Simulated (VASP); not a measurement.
# CaO: a run that fails (excitons by G0W0 and the Bethe-Salpeter equation)

CaO, Fm-3m (no. 225), 2 atoms in the cell. PBE, G0W0 and BSE; PAW potentials Ca_sv_GW, O_GW (PBE set).

INCAR.step1:
```
PREC = Accurate ; ENCUT = 420
ISMEAR = 0 ; SIGMA = 0.02
EDIFF = 1E-8 ; LASPH = True
KPAR = 4 ; LWAVE = True
LCHARG = False
```

INCAR.step2, as INCAR.step1 but for:
```
- EDIFF = 1E-8
+ EDIFF = 1E-7
+ ALGO = Exact
+ NELM = 1
+ ISTART = 1
+ NBANDS = 68
+ NEDOS = 2000
```

INCAR.step3:
```
PREC = Accurate ; ENCUT = 420
ISMEAR = 0 ; SIGMA = 0.02
LASPH = True ; KPAR = 4
LWAVE = True ; LCHARG = False
ALGO = EVGW0 ; NELMGW = 1
ISTART = 1 ; NBANDS = 68
ENCUTGW = 120 ; NOMEGA = 96
OMEGAMAX = 20 ; NBANDSGW = 24
PRECFOCK = Fast
```

INCAR.step4:
```
PREC = Accurate ; ENCUT = 420
ISMEAR = 0 ; SIGMA = 0.02
LASPH = True ; KPAR = 4
LWAVE = False ; LCHARG = False
ALGO = BSE ; NBANDS = 68
NBANDSO = 3 ; NBANDSV = 4
IBSE = 2 ; NBSEEIG = 4
ENCUTGW = 120 ; PRECFOCK = Normal
ANTIRES = 0 ; OMEGAMAX = 25
CSHIFT = 0.15 ; NOMEGA = 1000
ISTART = 1
```

KPOINTS:
```
Automatic mesh
0
Gamma
  4 4 4
  0 0 0
```

POSCAR:
```
CaO
1.0
    0.0000000000      2.4035556960      2.4035556960
    2.4035556960      0.0000000000      2.4035556960
    2.4035556960      2.4035556960      0.0000000000
Ca O
1 1
Direct
    0.0000000000      0.0000000000      0.0000000000
    0.5000000000      0.5000000000      0.5000000000
```

Commands (each step's output is kept before the next begins):
```
cat potpaw_PBE.64/Ca_sv_GW/POTCAR potpaw_PBE.64/O_GW/POTCAR > POTCAR
cp INCAR.step1 INCAR
mpirun -np 4 vasp_std > vasp.out
cp INCAR.step2 INCAR
mpirun -np 4 vasp_std > vasp.out
cp INCAR.step3 INCAR
mpirun -np 4 vasp_std > vasp.out
cp INCAR.step4 INCAR
mpirun -np 4 vasp_std > vasp.out
```

VASP's last message:
```
WAVEDER is missing or contains insufficient number of bands for this calculation, which will result in incorrect transitions and dielectric function. You should redo the groundstate calculation with LOPTICS = .TRUE. If you wish to proceed anyway, you can set IDIOT = 0
```

## What went wrong?

Cause: no orbital derivatives for the transition dipoles. LOPTICS writes the orbitals' derivatives to WAVEDER, and the transition dipoles are built from them.

Changes that mend it:
```
(step 2)
+ LOPTICS = True
```
